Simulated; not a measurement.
Crystal: Ag2S.

```
CELL_PARAMETERS angstrom
0.00000 3.12399 3.12399
3.12399 0.00000 3.12399
3.12399 3.12399 0.00000
ATOMIC_POSITIONS crystal
Ag 0.25000 0.25000 0.25000
Ag 0.75000 0.75000 0.75000
S 0.00000 0.00000 0.00000
```

The cell is a database's computed one.

Base run:

| Item | Value |
| --- | --- |
| Program | unnamed code |
| Functional | LDA |
| Potentials or basis | built-in PAW |
| Cutoff | 420 eV (not typed: the program's choice for these potentials) |
| k mesh | 5 × 5 × 5 |
| Occupations | fermi-dirac, width 0.05 eV |
| Spin | spin-orbit coupling, no magnetisation |

Its results: band gap on the k mesh none (metal or under the smearing width); pressure -8.0 GPa.

Problem. The run is repeated on the same cell with these changes: functional from LDA to PBEsol. What comes out?

Solution. Band gap on the k mesh none (metal or under the smearing width); pressure -5.1 GPa.

PBEsol binds less tightly than LDA, so the same cell stands under more pressure.

Caveats: the PAW data sets come from PBE, with cores solved anew for the run's functional, which leaves a small shift of forces and pressure.

Wall times with 3 atoms in the input: PBEsol band structure with spin-orbit coupling, 12 s on 2 threads of AMD EPYC 9R45 (Zen 5); LDA band structure with spin-orbit coupling, 22 s on 2 threads of Intel Xeon Platinum 8488C (Sapphire Rapids). This isn't a like-for-like benchmark. The hosts were shared, so the times are rough. The program was a development build.
